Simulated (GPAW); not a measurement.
# CaHI in GPAW: convergence with convergence criteria

Crystal: CaHI.

```
I Ca H
1.0
     4.07100    0.00000    0.00000
     0.00000    4.07100    0.00000
     0.00000    0.00000    8.94100
I Ca H
2 2 2
Direct
  0.50000 0.00000 0.32500
  0.00000 0.50000 0.67500
  0.50000 0.00000 0.84000
  0.00000 0.50000 0.16000
  0.50000 0.50000 0.00000
  0.00000 0.00000 0.00000
```

| Property | Result |
| --- | --- |
| Program | GPAW 26.7.0 |
| Task | convergence study |
| Functional | r2SCAN |
| Potentials or basis | GPAW PAW data sets (gpaw-data 1.2.1) |
| Cutoff | 600 eV |
| Basis | pw |
| k mesh | 4 × 4 × 2 |
| Occupations | fermi-dirac, width 0.05 eV |
| Spin | no spin polarisation |

These are the settings of the first run; the series varies convergence criteria, with any setting tied to it.

Hardware: 1 thread of Arm Neoverse V1 (shared host).

```tsv
convergence criteria	energy less the tightest run, at zero smearing (meV/atom)	largest force (eV/Å)	SCF cycles	CPU time (s)	peak memory (GiB)
density=0.001 energy=0.01 eigenstates=0.0001	0.00	0.921	8	85	0.32
default	0.00	0.917	10	100	0.32
density=1e-05 energy=1e-05	0.00	0.917	11	110	0.32
density=1e-05 forces=0.0001	0.00	0.917	13	120	0.32
density=1e-06 energy=1e-06 eigenstates=1e-10	0.00	0.917	12	130	0.32
```

Against the tightest run, the energy stays within 1 meV/atom from density=0.001 energy=0.01 eigenstates=0.0001 on; the largest force stays within 0.005 eV/Å from density=0.001 energy=0.01 eigenstates=0.0001 on. The tightest run that finished is the yardstick and may itself not be fully converged.

Caveat, for the tightest run too: the k mesh is coarse; the PAW data sets were made with another functional, which shifts forces and pressure a little.
